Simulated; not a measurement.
SCF settings study, Cr$_{2}$O$_{3}$

System: Cr$_{2}$O$_{3}$, the coordinates of a database entry, unrelaxed (space group R-3c); the cell holds 10 atoms. Forces or pressure are large there, so the entry is far from the computed equilibrium and may be faulty or of a sample under other conditions. Source: COD entry 9014067; the sample's temperature and pressure aren't taken into account, and it need not be the stable phase.

```yaml
crystal:
  lattice:
    - [2.31450, 1.33628, 4.29333]
    - [-2.31450, 1.33628, 4.29333]
    - [0.00000, -2.67255, 4.29333]
  atoms:
    - { symbol: Cr, position: [0.34470, 0.34470, 0.34470] }
    - { symbol: Cr, position: [0.15530, 0.15530, 0.15530] }
    - { symbol: Cr, position: [0.65530, 0.65530, 0.65530] }
    - { symbol: Cr, position: [0.84470, 0.84470, 0.84470] }
    - { symbol: O, position: [0.57050, 0.92950, 0.25000] }
    - { symbol: O, position: [0.25000, 0.57050, 0.92950] }
    - { symbol: O, position: [0.92950, 0.25000, 0.57050] }
    - { symbol: O, position: [0.42950, 0.07050, 0.75000] }
    - { symbol: O, position: [0.75000, 0.42950, 0.07050] }
    - { symbol: O, position: [0.07050, 0.75000, 0.42950] }
```

Numbers behind element symbols give the atom's place in this list.

Theory: DFT, PBE, PAW, plane waves, scalar-relativistic (development build ahead of 0.2.0).

```json
{"Plane-wave cutoff": "420 eV", "k-point mesh": "4×4×4 (Γ-centred)", "Occupations": "Fermi–Dirac smearing, 0.1 eV", "Spin": "collinear, starting moments Cr1 3.00, Cr2 3.00, Cr3 3.00, Cr4 3.00 μB"}
```

The total moment includes the space between the atomic spheres.

The starting density is a sum of atomic densities. β is the mixing step of the charge; the magnetisation has a step of its own, which the program sets unless it is named.

A semilocal functional without U tends to delocalise d and f electrons, and can give a metal where the real compound is an insulator. Only one magnetic start was run, with no search, so the state need not be the lowest.

Launched as:
```sh
dft run input.yaml --threads 2 --pin off --max-ram 5120MiB --backend cpu --events-out ev --progress --plain --runs-dir out
```

Machine: 2 threads of Intel(R) Xeon(R) Platinum 8488C (Sapphire Rapids), on a shared host.

One run per row. The search for lower states is off throughout, and rows that name a mixer don't switch to direct minimisation unless they say so. “A, then B” is a new run with the settings A changed by B. Counts include iterations that the program adds to test a close or to solve more bands, and some failed runs stop two short of their limit.

| settings | iteration limit | outcome | wall time (s) | result against the default run |
| --- | --- | --- | --- | --- |
| default SCF settings | default | converged in 11 iterations | 3.5 | reference |
| k-point mesh 2x2x2 | 100 | converged in 11 iterations | 1.2 | free energy shifted by -9.4 meV/atom, forces change by up to 0.120 eV/Å, pressure 62.5 GPa against 62.8 |
| one k-point (Gamma), no switch to direct minimisation | 100 | converged in 12 iterations | 0.94 | free energy shifted by +120 meV/atom, forces change by up to 0.509 eV/Å, pressure 70.4 GPa against 62.8, moments Cr1 1.78, Cr2 1.78, Cr3 1.78, Cr4 1.78 μB against Cr1 1.59, Cr2 1.59, Cr3 1.59, Cr4 1.59 |
| Broyden, β 0.4, magnetisation mixing 2.0 | 100 | converged in 17 iterations | 4.8 | the same free energy |
| density-residual threshold 1e-3 eV | default | converged in 7 iterations | 2.4 | the same free energy, forces change by up to 0.002 eV/Å |
| fixed occupations | 100 | input refused | 0.04 | inconsistent input (scf.occupations.method, magnetization): a σ = 0 step fill (method: fixed, or a smearing width below the step floor) with no hard lock on the total moment puts the same N_el/2 bands in each spin channel, [...] |
| fixed occupations, then Fermi–Dirac smearing of 0.1 eV | 100 | converged in 11 iterations | 3.6 | the same free energy |
| linear mixing, β 0.1, no preconditioner | 100 | not converged after 100 iterations | 25 | slow |
| linear mixing, β 0.1, no preconditioner, then β raised to 0.5 | 100 | not converged after 100 iterations | 83 | cycles |
| linear mixing, β 0.1, no preconditioner, then iteration limit raised to 200 | 200 | converged in 115 iterations | 20 | the same free energy |
| linear mixing, β 0.1, no preconditioner, then Kerker preconditioner added | 100 | not converged after 100 iterations | 15 | slow |
| linear mixing, β 0.1, no preconditioner, then mixing history raised to 8 | 100 | converged in 19 iterations | 5 | the same free energy |
| MSR1 mixing, preconditioner LDOS | 100 | converged in 10 iterations | 3.1 | the same free energy |
| cutoff 30 eV | 100 | input refused | 0.04 | inconsistent input (basis.ecutwfc, kpoints): the smallest per-k basis holds n_pw = 22 plane waves (k-point 12, counted from 0 among those solved) but the deck needs at least 52 band(s) per channel, [...] |

With the default settings (MSR1 mixing, preconditioner Kerker) the run converges, ferromagnetic, site moments Cr1 1.59, Cr2 1.59, Cr3 1.59, Cr4 1.59 μB, total 8.35 μB per cell, no gap on the k-mesh. At the default threshold and band count the same state takes 10 iterations at best (“MSR1 mixing, preconditioner LDOS”) and 115 at worst (“linear mixing, β 0.1, no preconditioner, then iteration limit raised to 200”). 5 of 14 runs gave no result.
